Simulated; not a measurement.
# GaSb (P1): convergence with wavefunction cutoff

Aim: find how far wavefunction cutoff must go before the results for GaSb settle, at PBEsol. This setting moves, with any that are tied to it; all else stays.

All numbers are computed with an electronic-structure code; they aren't measurements. Logs are shortened: lines on timing, memory, paths and dates and some standing lists are left out, and cuts for length are marked.

## Step 1: The cell of the first run

The typed cell holds 2 atoms: a = 4.236 Å, b = 4.236 Å, c = 4.236 Å, α = 136.91°, β = 101.69°, γ = 93.85°.

The cell comes from a database or a generator and needn't be the stable form of this composition.

The cell isn't the ideal one: atoms moved at random, drawn with an rms of 0.05 Å.

## Step 2: With wavefunction cutoff 200 eV

The input, input.yaml:

```yaml
crystal:
  lattice:
    - [-1.555901, 2.675003, 2.893313]
    - [1.555901, -2.675003, 2.893313]
    - [1.555901, 2.675003, -2.893313]
  atoms:
    - { symbol: Sb, position: [0.505447, 0.506954, 0.001434] }
    - { symbol: Ga, position: [0.011388, 0.021702, 0.018711] }
hamiltonian:
  xc: pbesol
  pseudopotentials: { kind: paw }
kpoints:
  mp_grid: { grid: [5, 7, 7] }
scf:
  occupations: { method: methfessel_paxton, width: 0.05 }
output:
  forces: true
  stress: true
  eigenvalues: true
basis:
  ecutwfc: "200 eV"
```

Potentials or basis: built-in PAW.

Started as:

```console
$ dft run input.yaml --threads 2 --pin off --max-ram 5632MiB --backend cpu --events-out ev --progress --plain --runs-dir out
```

The log of the run:

```text
Warning: basis.ecutwfc = 200 eV is below the records' recommended 420 eV, and the density's cutoff is lower with it unless basis.ecutrho_ratio is high enough to keep the records' density cutoff: compare with a run at a higher cutoff
Warning: RAYON_NUM_THREADS=2 ignored (pool sized by the plan → 2); use --threads N
Engine: dft, x86_64-unknown-linux-gnu
Pseudopotentials: kind: paw
Pseudopotential: Sb, paw, valence charge 15, recommended cutoff 420 eV (normal), Sb.paw
Pseudopotential: Ga, paw, valence charge 13, recommended cutoff 420 eV (normal), Ga.paw
Functional definition: PBEsol
  exchange = pbesol_x
  correlation = pbesol_c
Crystal: 2 atoms, lattice volume = 48.168 Å³
Basis set: ecut = 200 eV, 299 PW (Γ), exchange–correlation on 40×40×40 points (8 copies of the dense FFT grid, shifted against one another)
Bands: 18, of which v1, the nominal top of the filled ones, is band 14 counted from 1 (13 counted from 0)
Symmetry: 1 space group operations
Space group: P1 (ITA 1), of the structure as read, at distance tolerance 3.6e-5 Å
k-points: 123 of 245 (time reversal used)
Non-local potential: Sb, projectors of the file, l = 0: 2, l = 1: 2, l = 2: 2, l = 3: 2
Non-local potential: Ga, projectors of the file, l = 0: 2, l = 1: 2, l = 2: 3, l = 3: 1
PAW form: soft (Blöchl's): semilocal exchange-correlation on the pseudo side does not see the compensation charge
PAW frozen core: Sb, regenerated for the run's functional, and the local potential with it (the file was generated under x = pbe(κ = 0.804, μ = 0.2195149727645171), c = pbe(β = 0.06672455060314922))
PAW frozen core: Ga, regenerated for the run's functional, and the local potential with it (the file was generated under x = pbe(κ = 0.804, μ = 0.2195149727645171), c = pbe(β = 0.06672455060314922))
PAW one-centre angular grid: Sb, 590 points (default); XC on 64 Gauss nodes
PAW one-centre angular grid: Ga, 590 points (default); XC on 64 Gauss nodes
Initial density: superposition of atomic densities (neutral atoms: chi_scale 0, normalization atom), corrected by the library's trained network
Initial wavefunctions: pseudopotential atomic-orbital guess
Functional: x = pbesol(κ = 0.804, μ = 0.12345679012345678), c = pbesol(β = 0.046)
SCF iter   1: F=—  HF=-10135.719233 eV  |F-HF|=—  |Δ(HF+E_count)|=         —  Δρ=7.84e-2  dr2=1.30e0  ethr=1.77e-3  ⟨swp⟩=3.9  Hψ=9038  notcnv=0
preconditioner: auto → none  [insulator: Δε(μ)=0.035 eV  Ē_g=20.513 eV  σ=0.050 eV  W_gap=0.56  n_scr=16 (ndim 8)  ℏωp=28.3 eV  f_vac=0.006  D(μ)=0.85/eV (n_scr^D=4)  ε∞_Penn≈2.9]
SCF iter   2: F=—  HF=-10132.946705 eV  |F-HF|=—  |Δ(HF+E_count)|=    2.77e0  S|Δr|=    0.00e0  Δρ=2.64e-2  dr2=1.91e-1  ethr=1.77e-3  ⟨swp⟩=2.2  Hψ=5458  notcnv=0  defer=24
SCF iter   3: F=—  HF=-10132.803943 eV  |F-HF|=—  |Δ(HF+E_count)|=   1.43e-1  S|Δr|=    0.00e0  Δρ=8.83e-3  dr2=2.56e-2  ethr=6.83e-4  ⟨swp⟩=3.1  Hψ=4391  notcnv=0  defer=24
SCF iter   4: F=—  HF=-10132.799293 eV  |F-HF|=—  |Δ(HF+E_count)|=   4.65e-3  S|Δr|=    0.00e0  Δρ=3.83e-3  dr2=2.04e-2  ethr=9.16e-5  ⟨swp⟩=2.1  Hψ=3822  notcnv=0  defer=24
SCF iter   5: F=—  HF=-10132.792785 eV  |F-HF|=—  |Δ(HF+E_count)|=   6.51e-3  S|Δr|=    0.00e0  Δρ=7.45e-4  dr2=1.79e-4  ethr=7.30e-5  ⟨swp⟩=2.1  Hψ=3421  notcnv=0  defer=23
SCF iter   6: F=—  HF=-10132.792775 eV  |F-HF|=—  |Δ(HF+E_count)|=   9.65e-6  S|Δr|=    0.00e0  Δρ=1.10e-4  dr2=4.68e-6  ethr=6.40e-7  ⟨swp⟩=2.0  Hψ=2679  notcnv=0  defer=23
SCF iter   7: F=—  HF=-10132.792742 eV  |F-HF|=—  |Δ(HF+E_count)|=   3.31e-5  S|Δr|=    0.00e0  Δρ=2.27e-5  dr2=4.04e-7  ethr=1.67e-8  ⟨swp⟩=2.3  Hψ=3951  notcnv=0  defer=23
SCF iter   8: F=-10132.792742 eV  HF=-10132.792742 eV  |F-HF|=1.39e-8  |Δ(HF+E_count)|=   1.14e-7  S|Δr|=    0.00e0  Δρ=5.24e-6  dr2=2.15e-8  ethr=3.57e-10  ⟨swp⟩=5.0  Hψ=7128  notcnv=0
SCF 1 converged in 8 iterations: F = -10132.792742 eV  dr2 = 2.15e-8
SCF converged after 8 iterations
Stability not checked: this state was not tested for a lower state beside it, because cold or Methfessel-Paxton smearing, or corrected tetrahedra, fill the levels in a way that the test cannot read (fill_not_monotonic; see scf.lower_state_search)
Free energy (F): -10132.792742 eV
Harris-Foulkes:  -10132.792742 eV  (|F-HF|=1.39e-8)
Internal energy: -10132.792844 eV  (E = F + TS)
E sigma→0 (E₀):  -10132.792767 eV
Entropy (-TS):   0.000102 eV (0.051 meV/atom)
Fermi energy:    9.659673 eV
Step filling:    the computed levels leave a gap of 0.0215 eV = 0.4 smearing widths at the electron count; against every level under it full and every level over it empty, smearing changes F+E_penalty+E_count by -0.019 meV and its σ→0 estimate by -0.044 meV
--- Per-component energies (eV) ---
  E_band       = -257.097740
  E_kinetic    = 361.645271
  E_local      = -3343.522522  (includes V_loc(G=0)·N_el)
  E_nonlocal   = 805.046272
  E_hartree    = 1535.745919
  E_xc         = -212.001341
  E_vxc        = -161.732339  (∫ρ·V_xc dr)
  E_paw        = -6477.405365  (= ΣΔE_a)
  E_vpaw       = -989.978857  (= ΣTr[D̂ρ^β])
  E_aug_tail   = -0.048171  (compensation charges beyond the density's cutoff)
  E_ewald      = -2803.447742
  E_core_change = 1.194835  (= ΣΔE_core)
  E_smearing   = 0.000102  (= −TS)
  E_closure    = 0.000000  (closes the sum)
  Σ components = -10132.792742   (vs F -10132.792742, Δ=0.00e0)
--- Forces (eV/Å), atoms counted from 1 ---
  atom   1  Sb    -0.07117088    -0.03922309    -0.00806748
  atom   2  Ga     0.07116381     0.03907211     0.00809946
  max |Σ_I F_I| component: 1.51e-4 eV/Å
--- Stress (GPa, compression-positive) ---
        1.501302      -0.090679       0.038519
       -0.090679       0.926708      -0.149721
        0.038519      -0.149721      -6.190468
  P = ⅓ Tr σ = -1.2542 GPa (-12.542 kbar)
--- Band table (eV; the first three rows and the last of 123) ---
  k-point 0: bands = ["-20.6604", "-20.3993", "-20.3547", "-20.1789", "-20.0695", "-9.1620", "-9.0366", "-9.0096", "-8.8617", "-8.8138", "-2.3627", "6.2383", "7.6872", "8.1041", "13.2648", "15.1937", "15.8737", "17.2621"]
  k-point 1: bands = ["-20.7544", "-20.6454", "-20.4976", "-20.4245", "-20.1633", "-9.2563", "-9.1751", "-9.0904", "-9.0126", "-8.8744", "-1.9601", "5.6747", "8.0082", "9.0433", "12.6153", "14.0053", "14.6659", "16.2445"]
  k-point 2: bands = ["-20.7029", "-20.6730", "-20.6434", "-20.4910", "-20.4271", "-9.2323", "-9.2252", "-9.1862", "-9.0653", "-9.0352", "-0.7688", "5.4903", "7.9434", "8.7769", "10.3373", "12.5566", "14.6235", "14.6886"]
  k-point 122: bands = ["-20.7091", "-20.5265", "-20.5069", "-20.4238", "-20.2275", "-9.2471", "-9.1142", "-9.0862", "-9.0354", "-8.9129", "-0.6038", "4.6142", "8.5923", "9.3880", "10.4984", "11.6911", "14.4807", "14.8435"]
```

Wall time 2.8 s (2 threads of Intel Xeon Platinum 8259CL at 2.50GHz (Skylake/Cascade Lake), shared host); peak memory 0.4 GiB.

What came out:

```
Free energy            : -10132.7927 eV
Pressure               : -1.3 GPa
Largest force          : 0.082 eV/Å
Band gap on the k mesh : none (metal or under the smearing width)
```

## Step 3: With wavefunction cutoff 250 eV

input.yaml, as its differences from that of step 2:

```diff
@@ -20,2 +20,2 @@
 basis:
-  ecutwfc: "200 eV"
+  ecutwfc: "250 eV"
```

Potentials or basis: built-in PAW.

Started as:

```console
$ dft run input.yaml --threads 2 --pin off --max-ram 5632MiB --backend cpu --events-out ev --progress --plain --runs-dir out
```

Wall time 4.2 s (2 threads of Intel Xeon Platinum 8259CL at 2.50GHz (Skylake/Cascade Lake), shared host); peak memory 0.42 GiB.

Results:

* Free energy: -10148.9311 eV
* Pressure: -2.8 GPa
* Largest force: 0.043 eV/Å
* Band gap on the k mesh: none (metal or under the smearing width)

## Step 4: With wavefunction cutoff 300 eV

input.yaml, as its differences from that of step 3:

```diff
@@ -20,2 +20,2 @@
 basis:
-  ecutwfc: "250 eV"
+  ecutwfc: "300 eV"
```

Started as:

```console
$ dft run input.yaml --threads 2 --pin off --max-ram 5632MiB --backend cpu --events-out ev --progress --plain --runs-dir out
```

Run time: 4.7 s. Hardware: 2 threads of Intel Xeon Platinum 8259CL at 2.50GHz (Skylake/Cascade Lake), shared host; peak memory 0.43 GiB.

What came out:

- Free energy: -10151.0844 eV
- Pressure: -3.1 GPa
- Largest force: 0.032 eV/Å
- Band gap on the k mesh: none (metal or under the smearing width)

## Step 5: With wavefunction cutoff 350 eV

input.yaml, as its differences from that of step 4:

```diff
@@ -20,2 +20,2 @@
 basis:
-  ecutwfc: "300 eV"
+  ecutwfc: "350 eV"
```

Started as:

```console
$ dft run input.yaml --threads 2 --pin off --max-ram 5632MiB --backend cpu --events-out ev --progress --plain --runs-dir out
```

Run time: 6.4 s. Hardware: 2 threads of Intel Xeon Platinum 8259CL at 2.50GHz (Skylake/Cascade Lake), shared host; peak memory 0.45 GiB.

What came out:

```yaml
Free_energy: -10151.2755 eV
Pressure: -3.2 GPa
Largest_force: 0.030 eV/Å
Band_gap_on_the_k_mesh: none (metal or under the smearing width)
```

## Step 6: With wavefunction cutoff 400 eV

input.yaml, as its differences from that of step 5:

```diff
@@ -20,2 +20,2 @@
 basis:
-  ecutwfc: "350 eV"
+  ecutwfc: "400 eV"
```

Potentials or basis: built-in PAW.

Started as:

```console
$ dft run input.yaml --threads 2 --pin off --max-ram 5632MiB --backend cpu --events-out ev --progress --plain --runs-dir out
```

It took 7.9 s on 2 threads of Intel Xeon Platinum 8259CL at 2.50GHz (Skylake/Cascade Lake), shared host; peak memory 0.47 GiB.

The run converged. Its results:

```yaml
Free_energy: -10151.2839 eV
Pressure: -3.2 GPa
Largest_force: 0.030 eV/Å
Band_gap_on_the_k_mesh: none (metal or under the smearing width)
```

## Step 7: With wavefunction cutoff 450 eV

input.yaml, as its differences from that of step 6:

```diff
@@ -20,2 +20,2 @@
 basis:
-  ecutwfc: "400 eV"
+  ecutwfc: "450 eV"
```

Started as:

```console
$ dft run input.yaml --threads 2 --pin off --max-ram 5632MiB --backend cpu --events-out ev --progress --plain --runs-dir out
```

Wall time 8.3 s (2 threads of Intel Xeon Platinum 8259CL at 2.50GHz (Skylake/Cascade Lake), shared host); peak memory 0.49 GiB.

The run converged. Its results:

| Quantity | Value |
| --- | --- |
| Free energy | -10151.2858 eV |
| Pressure | -3.2 GPa |
| Largest force | 0.030 eV/Å |
| Band gap on the k mesh | none (metal or under the smearing width) |

## Step 8: With wavefunction cutoff 500 eV

input.yaml, as its differences from that of step 7:

```diff
@@ -20,2 +20,2 @@
 basis:
-  ecutwfc: "450 eV"
+  ecutwfc: "500 eV"
```

Started as:

```console
$ dft run input.yaml --threads 2 --pin off --max-ram 5632MiB --backend cpu --events-out ev --progress --plain --runs-dir out
```

It took 8.7 s on 2 threads of Intel Xeon Platinum 8259CL at 2.50GHz (Skylake/Cascade Lake), shared host; peak memory 0.51 GiB.

It converged, with:

```yaml
Free_energy: -10151.2870 eV
Pressure: -3.2 GPa
Largest_force: 0.030 eV/Å
Band_gap_on_the_k_mesh: none (metal or under the smearing width)
```

## Step 9: With wavefunction cutoff 600 eV

input.yaml, as its differences from that of step 8:

```diff
@@ -20,2 +20,2 @@
 basis:
-  ecutwfc: "500 eV"
+  ecutwfc: "600 eV"
```

Potentials or basis: built-in PAW.

Started as:

```console
$ dft run input.yaml --threads 2 --pin off --max-ram 5632MiB --backend cpu --events-out ev --progress --plain --runs-dir out
```

It took 13 s on 2 threads of Intel Xeon Platinum 8259CL at 2.50GHz (Skylake/Cascade Lake), shared host; peak memory 0.56 GiB.

Results (log left out):

```
Free energy            : -10151.2873 eV
Pressure               : -3.2 GPa
Largest force          : 0.030 eV/Å
Band gap on the k mesh : none (metal or under the smearing width)
```

## Step 10: With wavefunction cutoff 800 eV

input.yaml, as its differences from that of step 9:

```diff
@@ -20,2 +20,2 @@
 basis:
-  ecutwfc: "600 eV"
+  ecutwfc: "800 eV"
```

Started as:

```console
$ dft run input.yaml --threads 2 --pin off --max-ram 5632MiB --backend cpu --events-out ev --progress --plain --runs-dir out
```

Wall time 21 s (2 threads of Intel Xeon Platinum 8259CL at 2.50GHz (Skylake/Cascade Lake), shared host); peak memory 0.59 GiB.

Results (log left out):

```yaml
Free_energy: -10151.2875 eV
Pressure: -3.2 GPa
Largest_force: 0.030 eV/Å
Band_gap_on_the_k_mesh: none (metal or under the smearing width)
```

## Step 11: The series at a glance

| wavefunction cutoff | energy less the tightest run, at zero smearing (meV/atom) | pressure (GPa) | largest force (eV/Å) | SCF cycles | CPU time (s) | peak memory (GiB) |
| --- | --- | --- | --- | --- | --- | --- |
| 200 eV | 9247.38 | -1.25 | 0.082 | 8 | 5.3 | 0.4 |
| 250 eV | 1178.22 | -2.83 | 0.043 | 7 | 8 | 0.42 |
| 300 eV | 101.57 | -3.11 | 0.032 | 7 | 9.1 | 0.43 |
| 350 eV | 6.01 | -3.16 | 0.030 | 7 | 12 | 0.45 |
| 400 eV | 1.84 | -3.17 | 0.030 | 7 | 15 | 0.47 |
| 450 eV | 0.85 | -3.17 | 0.030 | 7 | 16 | 0.49 |
| 500 eV | 0.27 | -3.17 | 0.030 | 7 | 17 | 0.51 |
| 600 eV | 0.13 | -3.17 | 0.030 | 7 | 25 | 0.56 |
| 800 eV | 0.00 | -3.17 | 0.030 | 8 | 42 | 0.59 |

Against the tightest run, the energy stays within 1 meV/atom from 450 eV on; the pressure stays within 0.1 GPa from 300 eV on; the largest force stays within 0.005 eV/Å from 300 eV on. The tightest run that finished is the yardstick and may itself not be fully converged.

Caveats: the PAW data sets come from PBE, with cores solved anew for the run's functional, which leaves a small shift of forces and pressure.
